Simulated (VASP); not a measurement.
InAs: single point with PBE

Crystal: InAs.

```
CELL_PARAMETERS angstrom
4.31140 0.00000 0.00000
-2.15570 3.73378 0.00000
0.00000 0.00000 7.08879
ATOMIC_POSITIONS crystal
In 0.33333 0.66667 0.00059
In 0.66667 0.33333 0.50059
As 0.33333 0.66667 0.37491
As 0.66667 0.33333 0.87491
```

Measurements of this composition are mostly on another form, of space group No. 216.

* Program: VASP 6.6.1
* Task: single point
* Functional: PBE
* Potentials or basis: VASP PAW PBE potentials, release 64 (In_d, As)
* Cutoff: 520 eV
* k mesh: 7 × 7 × 4
* Occupations: gaussian, width 0.029 eV
* Spin: no spin polarisation
* Further INCAR settings: ALGO = Fast; EDIFF = 1e-06

* Pressure: 2.0 GPa
* Largest force: 0.010 eV/Å
* Band gap on the k mesh: none (metal or under the smearing width)

Forces on the atoms (eV/Å):
```
In   0.000  0.000  0.010
In   0.000  0.000  0.010
As   0.000  0.000 -0.010
As   0.000  0.000 -0.010
```

Levels at points of the mesh, in eV from the Fermi level:
| k point | band 16 | band 17 | band 18 | band 19 | band 20 | band 21 |
| --- | --- | --- | --- | --- | --- | --- |
| (0.00, 0.00, 0.00) | -0.35 | -0.09 | 0.00 | 0.00 | 0.67 | 3.74 |
| (0.00, 0.00, 0.50) | -0.56 | -0.56 | -0.56 | 1.21 | 1.21 | 4.37 |

Wall time 27 s on 1 thread of Intel(R) Xeon(R) 6975P-C (Granite Rapids), with other jobs on the host, peak memory 0.25 GiB.

Caveat: this crystal is a semiconductor, whose small gap the functional closes, so the metal is an error of the method.
